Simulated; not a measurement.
A crystal relaxed with r2SCAN has space group I-4 (No. 82) and a = 6.220 Å, c = 11.876 Å.

```
atom  site       x       y       z
  Cd    2a  0.0000  0.0000  0.0000
  Ga    2d  0.5000  0.0000  0.2500
  Ga    2b  0.5000  0.5000  0.0000
  Xx    8g  0.2266  0.7553  0.3627
```

The r2SCAN gap is direct at Γ: 1.60 eV. HSE06 gives a direct gap of 1.95 eV at Γ. PBE gives a direct gap of 1.16 eV at Γ. Meshes: r2SCAN 6×6×6, HSE06 4×4×4, PBE 6×6×6.

Q: Which element is Xx?
A. Se
B. S
C. O
D. Te

A: D. Xx is Te: CdGa2Te4 (I-4) from a database structure. Cd has 4 Te at 2.84 Å; Ga has 4 Te at 2.65 Å; Ga has 4 Te at 2.64 Å; Te has 2 Ga at 2.64–2.65 Å and 1 Cd at 2.84 Å.

Calculated for a static, non-magnetic cell.

Spin-orbit coupling is left out, which matters wherever the heavy atoms make up the band edges.

Timing: 7 timed runs behind this (inputs of 7 atoms) took 26 s to 2.9 min of wall time each (median 76 s), on 2 threads of AMD EPYC 7R13 (Zen 3), plus one NVIDIA H100 GPU for 2 of the runs. The hosts were shared, and the program was a development build.
